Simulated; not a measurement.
## MgSe: what the electron mass says about interband coupling

Method: DFT PBE, scalar-relativistic, plane waves, PAW.

Cutoff 420 eV; k points 6×6×4 on the computed 4-atom cell (Γ-centred); Gaussian smearing, width 0.02 eV; no spin polarisation.

Relaxed cell: P6_3mc, a = 4.256 Å, b = 4.256 Å, c = 6.865 Å, α = 90.00°, β = 90.00°, γ = 120.00°, 4 atoms in the primitive cell. This wurtzite form isn't the usual stable structure of the compound.

The direct gap at Γ is 2.560 eV, and at Γ the conduction band has a mass of 0.1840 mₑ and the lightest hole 0.1870 mₑ, both along z.

Task: Use two-band k·p theory to get the Kane energy. As an exercise, what mass follows if the true gap is 1.5 times the computed one (semilocal functionals can miss by more, threefold or worse in zinc and cadmium oxides)?

Result: Coupling to the valence top alone gives mₑ/m* = 1 + E_P/E_g, so E_P = E_g (mₑ/m* − 1) = 2.560 × (5.43 − 1) = 11.3 eV. The light hole is the mirror band, mₑ/mₗₕ = E_P/E_g − 1, and gives 16.3 eV; the spread shows what other bands add. Fits to experiment give about 15 to 31 eV for common tetrahedral semiconductors; the figure from the electron is a net one, lowered by higher conduction bands, and semilocal functionals tend to give less. With E_P fixed and E_g = 3.84 eV the mass becomes 0.253 mₑ: in this model the mass grows with the gap, in proportion where E_P ≫ E_g, which is why functionals that close gaps give light electrons. A correction that opens the gap also strengthens the coupling, so the true mass usually rises less. Remote bands and spin-orbit splitting are left out of the model.

Of two of the runs behind this (inputs of 4 atoms), the shorter took 15 s of wall time and the longer 1.9 min, on one thread of Intel Xeon Platinum 8259CL (Skylake/Cascade Lake). Among them: PBE single point, 1.9 min. Launch command: `dft run input.yaml --threads 1 --pin off --max-ram 2560MiB --backend cpu --events-out ev --progress --plain --runs-dir out`. The hosts were shared, so the times are rough. The program was a development build.
